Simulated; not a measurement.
## How far is PAW off for MnNi?

```
Mn Ni
1.0
     2.98000    0.01490    0.00000
     0.01490    2.98000    0.00000
     0.00000    0.00000    2.98000
Mn Ni
1 1
Direct
  0.00000 0.00000 0.00000
  0.50000 0.50000 0.50000
```

Atoms are numbered in the order listed.

The cell comes from COD entry 1523523, which wasn't checked; take it as a given geometry. The listed cell was then made from it by scaling, straining or moving an atom.

The magnetic state is the one reached from the start moments; no search over orders was made, so it needn't be the ground state.

Methods: DFT, PBE, PAW with the program's default frozen-core files, scalar-relativistic; DFT, PBE, all-electron LAPW, scalar-relativistic.

For PAW: a Γ-centred 12×12×12 k mesh, Fermi–Dirac smearing of 0.05 eV, cutoff 420 eV, spin-polarised from start moments Mn1 4, Ni2 1.5 μB. LAPW targets a basis error of 1 meV/atom. The runs share mesh, smearing and spin set-up. Plane-wave (PAW) pressures include the program's estimate of the Pulay term.

Stress and pressure are positive in compression.

The change that made this cell: xy engineering shear strain of +1 %.

PAW results:

```json
{"quantity": "pressure (GPa)", "PAW": "-7.88"}
{"quantity": "stress xy (GPa)", "PAW": "-0.91"}
{"quantity": "moment of the cell (μB)", "PAW": "4.498"}
```

(1) What does LAPW (all electrons) give for the same quantities?

Results:

(1) 
| quantity | LAPW |
| --- | --- |
| pressure (GPa) | -7.89 |
| stress xy (GPa) | -0.91 |
| moment of the cell (μB) | 4.501 |

Cost: of two timed runs behind this (inputs of 2 atoms), the shorter took 30 s of wall time and the longer 2.5 min, on one thread (processor not recorded). The program was a development build.
